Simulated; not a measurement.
## LiCuO₂: which magnetic state is lowest?

These are results of DFT r2SCAN, scalar-relativistic, plane waves, PAW, not measurements.

```
Li Cu O
1.0
     2.96846    0.00000    0.00000
    -1.48423    2.57076    0.00000
     0.00000    0.00000    5.09045
Li Cu O
1 1 2
Direct
  0.00000 0.00000 0.59647
  0.33333 0.66667 0.02746
  0.66667 0.33333 0.79976
  0.00000 0.00000 0.22531
```

The plane-wave cutoff is 500 eV and the Γ-centred k-mesh is 12×12×8. The occupation rule is Gaussian smearing, 0.01 eV, the list of starting moments (μB, in atom order) is 0 1 1 1 and the check for lower electronic states after the SCF is off.

All runs keep this geometry, which isn't relaxed for the lowest state (largest force there 0.341 eV/Å, pressure -6.5 GPa; forces reach 0.96 eV/Å in another state) and needn't be a stable compound; relaxing each order can shift differences of a few meV. Site moments are spin moments in atom-centred spheres that scale with the neighbour distance. The states are those that the runs reached from these starts; a lower one can exist. No antiferromagnetic start is among these.

Q: Starts tried: no spin; ferromagnetic. Which state comes out lowest, and what are the moments?

A: Of the states reached here, with no antiferromagnetic start among them, the lowest is ferromagnetic, reached from the start “ferromagnetic”, with site moments (μB) Cu +1.00, O +0.40, O +0.55.

```csv
start,ends,energy above lowest (meV/atom),site moments (μB),gap on mesh (eV),P (GPa)
no spin,non-magnetic,154,none over 0.05,metal,-5.9
ferromagnetic,ferromagnetic,0.00,"Cu +1.00, O +0.40, O +0.55",0.77,-6.5
```

Cost: 2 runs of about 1.4 core-minutes in all, on Intel Xeon (Skylake/Cascade Lake) (shared hosts).